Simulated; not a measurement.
The system is Hf3Ge.

```
Hf Ge
1.0
    -2.09397    2.09397    4.63807
     2.09397   -2.09397    4.63807
     2.09397    2.09397   -4.63807
Hf Ge
3 1
Direct
  0.50000 0.50000 0.00000
  0.25000 0.75000 0.50000
  0.75000 0.25000 0.50000
  0.00000 0.00000 0.00000
```

The cell comes from a database or a generator and needn't be the stable form of this composition.

- Program: an electronic-structure code
- Task: relaxation of cell and atoms
- Functional: PBEsol
- Potentials or basis: all-electron LAPW, scalar-relativistic
- Basis error allowed: 0.002 eV/atom
- k mesh: 9 × 9 × 9
- Occupations: fermi-dirac, width 0.05 eV
- Spin: no spin polarisation

At the start: volume 20.34 Å³/atom.

Problem. Where does the relaxation end?

Solution. Over 5 steps the energy falls by 12.1 meV/atom and the volume is 19.52 Å³/atom (-4.0 %); space group I4/mmm (No. 139, to 0.05 Å).

Step by step:
```csv
step,energy change (eV),largest force (eV/Å),volume (Å³)
1,0.0000,0.0000,81.35
2,-0.0480,0.0000,78.40
3,-0.0484,0.0000,78.10
4,-0.0484,0.0000,78.09
5,-0.0484,0.0000,78.09
```

Final structure:
```
Hf Ge
1.0
    -2.06501    2.06501    4.57827
     2.06501   -2.06501    4.57827
     2.06501    2.06501   -4.57827
Hf Ge
3 1
Direct
  0.50000 0.50000 0.00000
  0.25000 0.75000 0.50000
  0.75000 0.25000 0.50000
  0.00000 0.00000 0.00000
```

Cost: the PBEsol cell relaxation behind this (4 atoms in its input) needed 7.6 min of wall time on 2 threads of Intel Xeon at 2.5 GHz (Skylake/Cascade Lake), with a peak memory of 0.99 GiB. Command: `dft run input.yaml --threads 2 --pin off --max-ram 8192MiB --backend cpu --events-out ev --progress --plain --runs-dir out`. The host was shared, so the time is rough. The program was a development build.
